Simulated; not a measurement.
**TiSe2 under changes of volume**

One of the cells (21.671 Å³/atom); the others are scaled copies at fixed shape and fractional positions:

```
Se Ti
1.0
     3.53600    0.00000    0.00000
    -1.76800    3.06227    0.00000
     0.00000    0.00000    6.00400
Se Ti
2 1
Direct
  0.66667 0.33333 0.74480
  0.33333 0.66667 0.25520
  0.00000 0.00000 0.00000
```

| Quantity | Value |
| --- | --- |
| Program | unnamed code |
| Functional | PBE |
| Dispersion | D3(BJ) |
| Potentials or basis | built-in PAW |
| Cutoff | 420 eV (not typed: the program's choice for these potentials) |
| k mesh | 9 × 9 × 5 |
| Occupations | fermi-dirac, width 0.05 eV |
| Spin | no spin polarisation |

```csv
volume (Å³/atom),energy over the lowest point (meV/atom),pressure (GPa),largest force (eV/Å)
20.371,9.78,3.8,0.759
20.804,2.24,1.8,0.517
21.237,0.00,-0.1,0.293
21.671,2.52,-1.7,0.084
22.104,9.33,-3.2,0.110
22.538,19.99,-4.6,0.292
22.971,?,?,?
```

What does the run at 22.971 Å³/atom give?

Energy over the lowest point 34.11 meV/atom; pressure -5.8 GPa; largest force 0.460 eV/Å.

Worked out: A Birch-Murnaghan fit of order 3 (a polynomial in V^(-2/3)) to the other rows has its minimum at 21.22 Å³/atom with B0 = V·E''(V) = 87 GPa and B' = 4.3 at fixed shape and positions, which overstates the stiffness. It gives 34.09 meV/atom at 22.971 Å³/atom, against the run's 34.11, and -dE/dV = -5.8 GPa, against -5.8.

Energies are extrapolated to zero smearing.

Time and hardware: 7 timed runs behind this (PBE+D3(BJ) single point; inputs of 3 atoms) needed 1.2 to 1.9 s of wall time each (median 1.3 s), on 2 threads of Intel Xeon 6975P-C (Granite Rapids). Launch command: `dft run input.yaml --threads 2 --pin off --max-ram 5120MiB --backend cpu --events-out ev --progress --plain --runs-dir out`. The hosts were shared, and the program was a development build.
